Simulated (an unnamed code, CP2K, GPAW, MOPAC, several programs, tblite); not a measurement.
KAlMo2O8 (P-3m1) from semi-empirical methods to plane-wave DFT

KAlMo2O8 (P-3m1) from a database structure, relaxed with r2SCAN in the unnamed code, was computed with several methods. It is trigonal, P-3m1 (No. 164); a = 5.554 Å, c = 7.018 Å in the conventional setting, 15.62 Å³ an atom. Around K lie 12 O at 2.83–3.21 Å; around Al lie 6 O at 1.89 Å; around Mo lie 4 O at 1.72–1.78 Å; around O lie 1 Mo at 1.78 Å and 1 Al at 1.89 Å and 1 K at 2.83 Å; around O lie 1 Mo at 1.72 Å and 3 K at 3.21 Å. No spin polarisation and no zero-point or thermal motion.

```cif
data_structure
_symmetry_space_group_name_H-M 'P-3m1'
_symmetry_Int_Tables_number 164
_cell_length_a 5.5542
_cell_length_b 5.5542
_cell_length_c 7.0180
_cell_angle_alpha 90.000
_cell_angle_beta 90.000
_cell_angle_gamma 120.000
_cell_volume 187.49
loop_
_atom_site_label
_atom_site_type_symbol
_atom_site_symmetry_multiplicity
_atom_site_Wyckoff_symbol
_atom_site_fract_x
_atom_site_fract_y
_atom_site_fract_z
_atom_site_occupancy
K1 K 1 b 0.00000 0.00000 0.50000 1
Al1 Al 1 a 0.00000 0.00000 0.00000 1
Mo1 Mo 2 d 0.66667 0.33333 0.23837 1
O1 O 6 i 0.15795 0.84205 0.84088 1
O2 O 2 d 0.66667 0.33333 0.48376 1
```

Gaps and times are for a single point on this cell; volume and bulk modulus come from each method's own relaxation or energy curve at fixed shape, which is too stiff where a cell has free coordinates or axes. Times are rough, from shared hosts (Intel Xeon Platinum 8375C CPU @ 2.90GHz), and each method has its own mesh and cell size. A double dagger marks a value from a curve with shape and coordinates held. GFN1-xTB (tblite): levels, charges or heat of formation failed a check of plausibility, so no values are given. A star marks a curve whose lowest point is an end point. PM6 (MOPAC), PM7 (MOPAC), GFN1-xTB (tblite), GFN2-xTB (tblite) treat a cluster of cells at its zone centre, which samples few k points: where these miss a band edge, the gap comes out too large for that reason alone. Gaps from k meshes are read at a limited set of points (mesh, symmetry points, PBE's band edges), so each method's own least gap may be somewhat smaller. xTB and the PM methods were fitted mostly to molecules, and can miss a solid's gap by electronvolts. Minimal bases can be far off for gaps. GLLB-SC's gap includes the derivative discontinuity. d marks a direct gap, i an indirect one (no mark: not told apart).

| method | kind | gap (eV) | own volume (Å³/atom) | bulk modulus (GPa) | atoms computed | processor time |
| --- | --- | --- | --- | --- | --- | --- |
| light PBE (260 eV and a coarse mesh) | light plane-wave | 4.02 i | – | – | 12 | 3.7 s |
| GFN1-xTB (tblite) | tight binding | – | – | – | 96 | – |
| GFN2-xTB (tblite) | tight binding | 1.47 | 14.73‡ | 95‡ | 96 | – |
| PM7 (MOPAC) | semi-empirical | 10.73 | 17.28*‡ | 204*‡ | 96 | – |
| PBE | semilocal | 3.99 d | 16.70 | 134‡ | 12 | 19 s |
| PM6 (MOPAC) | semi-empirical | 8.37 | – | – | 96 | – |
| r2SCAN | semilocal | 4.36 d | 15.62 | 154‡ | 12 | 34 s |
| PBE/SZV (CP2K) | small basis | 3.36 i | 17.37*‡ | 123*‡ | 12 | – |
| GLLB-SC (GPAW) | model potential | 6.11 | – | – | 12 | – |
| PBE/DZVP (CP2K) | small basis | 3.92 d | 16.12‡ | 139‡ | 12 | – |

Against r2SCAN (4.36 eV) and with closed or daggered gaps left aside, the nearest gap at the points sampled is that of light PBE (260 eV and a coarse mesh) (-0.34 eV) and the farthest that of PM7 (MOPAC) (+6.37 eV). r2SCAN is only a yardstick of convenience: semilocal gaps usually lie below measured ones, which GLLB-SC and hybrids aim to mend.

Volumes against r2SCAN's: PBE +6.9 %.

Spin-orbit coupling is left out.
